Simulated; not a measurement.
# MgSe (P1): convergence with xc grid

Aim: find how far xc grid must go before the results for MgSe settle, at LDA. This setting moves, with any that are tied to it; all else stays.

Everything below comes from runs of the program. Logs are shortened: lines on timing, memory, paths and dates and some standing lists are left out, and cuts for length are marked.

### Step 1. The cell of the first run

The typed cell holds 2 atoms: a = 4.199 Å, b = 4.199 Å, c = 4.199 Å, α = 60.00°, β = 60.00°, γ = 60.00°.

The cell comes from a database or a generator and needn't be the stable form of this composition.

The cell isn't the ideal one: atoms moved at random, drawn with an rms of 0.02 Å.

### Step 2. With xc grid 1

File input.yaml:

```yaml
crystal:
  lattice:
    - [0.0, 2.9689276942, 2.9689276942]
    - [2.9689276942, 0.0, 2.9689276942]
    - [2.9689276942, 2.9689276942, 0.0]
  atoms:
    - { symbol: Se, position: [0.753222, 0.751369, 0.745148] }
    - { symbol: Mg, position: [0.001294, -0.001006, 0.000356] }
kpoints:
  mp_grid: { grid: [5, 5, 5] }
scf:
  occupations: { method: fermi_dirac, width: 0.05 }
hamiltonian:
  xc: lda
  pseudopotentials: { kind: all_electron, lapw: { basis_error: 0.001 } }
output:
  forces: true
  stress: true
  eigenvalues: true
basis:
  xc_grid: 1
```

Potentials or basis: all-electron LAPW, scalar-relativistic.

The run is started by

```bash
> dft run input.yaml --threads 1 --pin off --max-ram 3072MiB --backend cpu --events-out ev --progress --plain --runs-dir out
```

The program printed:

```text
Warning: RAYON_NUM_THREADS=1 ignored (pool sized by the plan → 1); use --threads N
LAPW: plane waves up to 7.778 Å⁻¹, error target 1.0e-3 eV per atom; small_component_spin mean_spin; Mg in spheres of 1.211 Å, 10 of its electrons in bands, Dirac shells []; Se in spheres of 1.342 Å, 24 of its electrons in bands, Dirac shells [] (how accurate: hamiltonian.pseudopotentials.lapw.basis_error, Limitations)
Engine: dft, aarch64-unknown-linux-gnu
Pseudopotentials: kind: all_electron
Pseudopotential: Se, LAPW, valence charge 24, lapw/all_electron/scalar/gaussian/Se, Koelling and Harmon's equation, gaussian nucleus
Pseudopotential: Mg, LAPW, valence charge 10, lapw/all_electron/scalar/gaussian/Mg, Koelling and Harmon's equation, gaussian nucleus
Functional definition: SPW92
  exchange = slater_x
  correlation = pw_c
Crystal: 2 atoms, lattice volume = 52.339 Å³
Basis set: ecut = 230.47732485241275 eV, 411 PW (Γ), exchange–correlation at level 1
Bands: 21, of which v1, the nominal top of the filled ones, is band 17 counted from 1 (16 counted from 0)
Symmetry: 1 space group operations
Space group: P1 (ITA 1), of the structure as read, at distance tolerance 3.7e-5 Å
k-points: 63 of 125 (time reversal used)
Non-local potential: Se, projectors of the file, none
Non-local potential: Mg, projectors of the file, none
Initial density: superposition of atomic densities (chi_scale 0.1, normalization cell, long waves kept (reshape's long-wave potential 0.00 eV rms))
Initial wavefunctions: plane waves of lowest kinetic energy (no species holds an atomic orbital)
Functional: x = slater, c = lda
iter 1 solved again at ethr=3.16e-3 eV; its pass at ethr=1.00e-1 eV (dr2=1.07e0 eV) is discarded
SCF iter   1: F=—  HF=-71472.064186 eV  |F-HF|=—  |Δ(HF+E_count)|=         —  Δρ=3.17e-2  dr2=1.07e0  ethr=3.16e-3  ⟨swp⟩=2.0  Hψ=8592  notcnv=0
preconditioner: auto → none  [insulator: Δε(μ)=3.065 eV  Ē_g=11.143 eV  σ=0.050 eV  W_gap=1.00  n_scr=14 (ndim 8)  ℏωp=14.5 eV  f_vac=0.097  D(μ)=0.00/eV (n_scr^D=0)  ε∞_Penn≈2.7]
iter 2 solved again at ethr=8.16e-5 eV; its pass at ethr=3.16e-3 eV (dr2=2.78e-2 eV) is discarded
SCF iter   2: F=—  HF=-71471.682573 eV  |F-HF|=—  |Δ(HF+E_count)|=   3.82e-1  Δρ=8.03e-3  dr2=2.77e-2  ethr=8.16e-5  ⟨swp⟩=2.1  Hψ=6908  notcnv=0  defer=1
SCF iter   3: F=—  HF=-71471.667829 eV  |F-HF|=—  |Δ(HF+E_count)|=   1.47e-2  Δρ=4.09e-3  dr2=1.07e-2  ethr=8.15e-5  ⟨swp⟩=2.0  Hψ=3811  notcnv=0  defer=1
SCF iter   4: F=—  HF=-71471.666383 eV  |F-HF|=—  |Δ(HF+E_count)|=   1.45e-3  Δρ=6.96e-4  dr2=1.86e-4  ethr=3.16e-5  ⟨swp⟩=2.0  Hψ=3782  notcnv=0
SCF iter   5: F=—  HF=-71471.666240 eV  |F-HF|=—  |Δ(HF+E_count)|=   1.42e-4  Δρ=7.05e-5  dr2=1.45e-6  ethr=5.46e-7  ⟨swp⟩=2.0  Hψ=3780  notcnv=0
SCF iter   6: F=—  HF=-71471.666241 eV  |F-HF|=—  |Δ(HF+E_count)|=   9.50e-7  Δρ=1.53e-5  dr2=7.32e-8  ethr=4.26e-9  ⟨swp⟩=3.0  Hψ=3911  notcnv=0
SCF iter   7: F=-71471.666241 eV  HF=-71471.666241 eV  |F-HF|=4.37e-11  |Δ(HF+E_count)|=   4.86e-9  Δρ=1.24e-6  dr2=5.20e-10  ethr=2.15e-10  ⟨swp⟩=3.0  Hψ=3922  notcnv=0
SCF 1 converged in 7 iterations: F = -71471.666241 eV  dr2 = 5.20e-10
SCF converged after 7 iterations
Free energy (F): -71471.666241 eV
Harris-Foulkes:  -71471.666241 eV  (|F-HF|=4.37e-11)
Internal energy: -71471.666241 eV  (E = F + TS)
E sigma→0 (E₀):  -71471.666241 eV
Fermi energy:    5.363085 eV
--- Per-component energies (eV) ---
  E_band       = -2020.733854
  E_kinetic    = 73012.215998
  E_xc         = -2734.194607
  E_electrostatic = -141749.687632  (all electrons and nuclei)
  E_smearing   = -0.000000  (= −TS)
  E_closure    = 0.000000  (closes the sum)
  E_atoms      = -71463.280044  (free atoms, spherical and without spin; not in F)
  Σ components = -71471.666241   (vs F -71471.666241, Δ=0.00e0)
  Basis errors (estimates in eV, not in F): energy 4.3e-4 per atom: plane waves 4.1e-4 (2.5e-4 summed), levels above the bands 1.2e-60, relativity 2.0e-9, radial functions 2.3e-5, core shells 3.1e-11; eigenvalues (radial functions only) 1.5e-6; not estimated: angular momenta, meshes, grids; target (lapw.basis_error) 1.0e-3; muffin-tin radii Mg 1.211 Å, Se 1.342 Å
--- Forces (eV/Å), atoms counted from 1 ---
  atom   1  Se     0.04232868     0.04842680    -0.06258482
  atom   2  Mg    -0.04232865    -0.04842681     0.06258479
  max |Σ_I F_I| component: 3.17e-8 eV/Å
--- Stress (GPa, compression-positive) ---
       -1.540068       0.206783      -0.159508
        0.206783      -1.540660      -0.139088
       -0.159508      -0.139088      -1.542334
  P = ⅓ Tr σ = -1.5410 GPa (-15.410 kbar)
--- Band table (eV; the first three rows and the last of 63) ---
  k-point 0: bands = ["-200.7615", "-140.7991", "-140.7985", "-140.7983", "-69.5279", "-41.5649", "-41.5640", "-41.5638", "-41.5596", "-41.5595", "-36.9470", "-36.9467", "-36.9454", "-7.5646", "4.1004", "4.1367", "4.1431", "6.5254", "11.1344", "11.1357", "11.1451"]
  k-point 1: bands = ["-200.7615", "-140.7991", "-140.7985", "-140.7983", "-69.5279", "-41.5648", "-41.5640", "-41.5638", "-41.5596", "-41.5595", "-36.9471", "-36.9468", "-36.9460", "-7.3862", "2.5469", "3.9954", "4.0018", "7.8781", "10.9653", "11.4334", "11.4390"]
  k-point 2: bands = ["-200.7615", "-140.7991", "-140.7985", "-140.7983", "-69.5279", "-41.5646", "-41.5639", "-41.5637", "-41.5596", "-41.5595", "-36.9472", "-36.9471", "-36.9469", "-7.0606", "1.0510", "3.7948", "3.8012", "8.2014", "11.0626", "11.0705", "11.9706"]
  k-point 62: bands = ["-200.7615", "-140.7991", "-140.7985", "-140.7983", "-69.5279", "-41.5647", "-41.5638", "-41.5635", "-41.5595", "-41.5595", "-36.9484", "-36.9474", "-36.9459", "-6.9288", "1.1754", "2.7261", "3.5590", "9.0594", "10.2258", "11.8586", "12.3786"]
```

Wall time 19 s (1 thread of Arm Neoverse V1, shared host); peak memory 0.3 GiB.

What came out:

```yaml
Free_energy: -71471.6662 eV
Pressure: -1.5 GPa
Largest_force: 0.090 eV/Å
Band_gap_on_the_k_mesh: 2.38 eV, direct
```

### Step 3. With xc grid 2

input.yaml: that of step 2 with these lines changed.

```diff
@@ -20,2 +20,2 @@
 basis:
-  xc_grid: 1
+  xc_grid: 2
```

Potentials or basis: all-electron LAPW, scalar-relativistic.

The run is started by

```bash
> dft run input.yaml --threads 1 --pin off --max-ram 3072MiB --backend cpu --events-out ev --progress --plain --runs-dir out
```

Run time: 19 s. Hardware: 1 thread of Arm Neoverse V1, shared host; peak memory 0.3 GiB.

What came out:

```yaml
Free_energy: -71471.6662 eV
Pressure: -1.5 GPa
Largest_force: 0.090 eV/Å
Band_gap_on_the_k_mesh: 2.38 eV, direct
```

### Step 4. With xc grid 3

input.yaml: that of step 3 with these lines changed.

```diff
@@ -20,2 +20,2 @@
 basis:
-  xc_grid: 2
+  xc_grid: 3
```

The run is started by

```bash
> dft run input.yaml --threads 1 --pin off --max-ram 3072MiB --backend cpu --events-out ev --progress --plain --runs-dir out
```

It took 20 s on 1 thread of Arm Neoverse V1, shared host; peak memory 0.3 GiB.

Results (log left out):

- Free energy: -71471.6662 eV
- Pressure: -1.5 GPa
- Largest force: 0.090 eV/Å
- Band gap on the k mesh: 2.38 eV, direct

### Step 5. With xc grid 4

input.yaml: that of step 4 with these lines changed.

```diff
@@ -20,2 +20,2 @@
 basis:
-  xc_grid: 3
+  xc_grid: 4
```

The run is started by

```bash
> dft run input.yaml --threads 1 --pin off --max-ram 3072MiB --backend cpu --events-out ev --progress --plain --runs-dir out
```

Run time: 20 s. Hardware: 1 thread of Arm Neoverse V1, shared host; peak memory 0.3 GiB.

It converged, with:

- Free energy: -71471.6662 eV
- Pressure: -1.5 GPa
- Largest force: 0.090 eV/Å
- Band gap on the k mesh: 2.38 eV, direct

### Step 6. Result

```csv
xc grid,"energy less the tightest run, at zero smearing (meV/atom)",SCF cycles,CPU time (s),peak memory (GiB)
1,0.00,7,19,0.3
2,0.00,7,19,0.3
3,0.00,7,20,0.3
4,0.00,7,20,0.3
```

Against the tightest run, the energy stays within 1 meV/atom from 1 on. The tightest run that finished is the yardstick and may itself not be fully converged.
